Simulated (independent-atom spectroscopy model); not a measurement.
# Sr₂MnO₄: microprobe k-ratios

Material: Sr₂MnO₄, density 5.452 g/cm³ (from a cell in the Crystallography Open Database). Simulated microprobe data: single-scattering Monte Carlo (8000 tracks, Dirac elastic cross sections, Joy-Luo stopping), k-ratios against notional pure-element standards, absorption on the way out, no fluorescence or Coster-Kronig feeding. H to Be give no line. Absorption of lines under 1 keV comes from tables that are poor there, so their k-ratios are uncertain by tens of per cent; lines near an edge of the matrix are ill-defined too.

Beam 10 keV at normal incidence, take-off angle 40°.

| line | mass share (%) | k-ratio | k / mass fraction | escaping fraction | mean depth (nm) |
| --- | --- | --- | --- | --- | --- |
| Sr Lα | 59.6 | 0.523 | 0.88 | 0.87 | 160 |
| Mn Kα | 18.7 | 0.183 | 0.98 | 0.99 | 94 |
| O Kα | 21.8 | 0.120 | 0.55 | 0.36 | 180 |

Run: 0.52 s of CPU time on 1 thread of Intel(R) Xeon(R) Processor @ 2.60GHz (shared host), peak memory 0.87 GiB. The time includes the standards where they had not yet been cached.
